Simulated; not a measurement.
SnS₂: holes, doping and thermopower

Plane-wave DFT, PBE, scalar-relativistic PAW potentials, cutoff 420 eV, no spin-orbit coupling; no spin polarisation. SnS₂ in space group P6_3mc, which needn't be the usual phase of this composition. Boltzmann transport at 300 K in rigid bands with one relaxation time, bands interpolated from the k mesh 12×12×2; values are means over x, y, z.

```csv
holes (cm⁻³),size of S (μV/K),σ/τ (Ω⁻¹ m⁻¹ s⁻¹)
10^18,733.9,3.32e+16
10^19,?,3.32e+17
10^20,340.3,3.29e+18
10^21,175.8,2.98e+19
```

Problem. Take the lowest doping as non-degenerate: get the effective density of states and the masses, and predict the missing S.

Solution. For parabolic bands and one τ, |S| = (k_B/e)(5/2 − η) with k_B/e = 86.17 μV/K and n = N e^η. The first row gives η = -6.02, N = 41.01×10¹⁹ cm⁻³ and, from N = 2.509×10¹⁹ cm⁻³ × m_d^(3/2), a density-of-states mass of 6.44 mₑ (all valleys and bands together). σ/τ = ne²/m_c gives a conductivity mass of 0.85 mₑ; m_d is 7.6 times m_c, the sign of several valleys, several bands or anisotropy. A decade of doping costs (k_B/e) ln 10 = 198.4 μV/K, which predicts 535 μV/K; the run gave 535.7. The gas is still far from degenerate, so the rule holds. At 10^21 cm⁻³ the rule would give 139 μV/K against 175.8: the gas is degenerate there. Scattering that depends on energy changes the 5/2, and whether such doping can be reached wasn't computed.

Cost: about 36 core-minutes for the runs cited, on Intel Xeon Processor @ 2.50GHz (Skylake/Cascade Lake) (shared hosts).